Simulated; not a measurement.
A crystal relaxed with r2SCAN+rVV10 in a plane-wave code has space group I4_1/a:1 (No. 88) and a = 5.427 Å, c = 11.968 Å.

| atom | site | x | y | z |
| --- | --- | --- | --- | --- |
| Mo | 4a | 0.0000 | 0.5000 | 0.2500 |
| Xx | 4b | 0.5000 | 0.0000 | 0.2500 |
| O | 16f | 0.2334 | 0.8588 | 0.0820 |

With r2SCAN the valence top lies at k = (0.349, -0.411, -0.031) and the conduction bottom at S₀–Γ (0.20 of the way from S₀), 2.88 eV higher; the smallest vertical gap, at S₀–Γ (0.20 of the way from S₀), is 3.03 eV. HSE06 gives an indirect gap of 3.62 eV, from k = (0.349, -0.411, -0.031) to S₀–Γ (0.20 of the way from S₀); the least direct gap is 3.77 eV at S₀–Γ (0.20 of the way from S₀). Meshes: r2SCAN 6×6×6, HSE06 4×4×4. r2SCAN's ε∞ is 5.2 along x and y, 4.7 along z.

Question: Which element is Xx?
A. C
B. Si
C. Pb
D. Ge

Answer: C. Xx is Pb: MoPbO4 (I4_1/a) from a database structure. Mo is surrounded by 4 O at 1.78 Å; Pb is surrounded by 8 O at 2.59–2.62 Å; O is surrounded by 1 Mo at 1.78 Å and 2 Pb at 2.59–2.62 Å.

Calculated for a static, non-magnetic cell.

Spin-orbit coupling is left out; in compounds of Pb, Bi, Tl or Hg it can lower a gap by up to about 1 eV, split its edges or invert the bands.

Where an edge lies off the special points, it is a point of the mesh or the k point where a search put PBE's edge or least direct gap, reused for the other functionals, whose own edges may lie a little apart.

Coordinates of k points refer to the reciprocal vectors of the primitive cell of the runs.

The meshes of the hybrids are coarse, so their gaps aren't converged to the digits shown.

For a response run the program warns that the ground state's bands aren't all converged, so ε∞ carries an extra error.

Timing: 7 timed runs behind this (inputs of 12 atoms) took 14 s to 2.7 min of wall time each (median 92 s), on one NVIDIA H100 GPU, with 2 threads of AMD EPYC 7R13 (Zen 3). Among them: r2SCAN single point, 14 s; PBE band structure, 53 s; r2SCAN+rVV10 relaxation, 92 s; HSE06 single point, 2.7 min. This isn't a like-for-like benchmark. The hosts were shared, so the times are rough. The program was a development build.
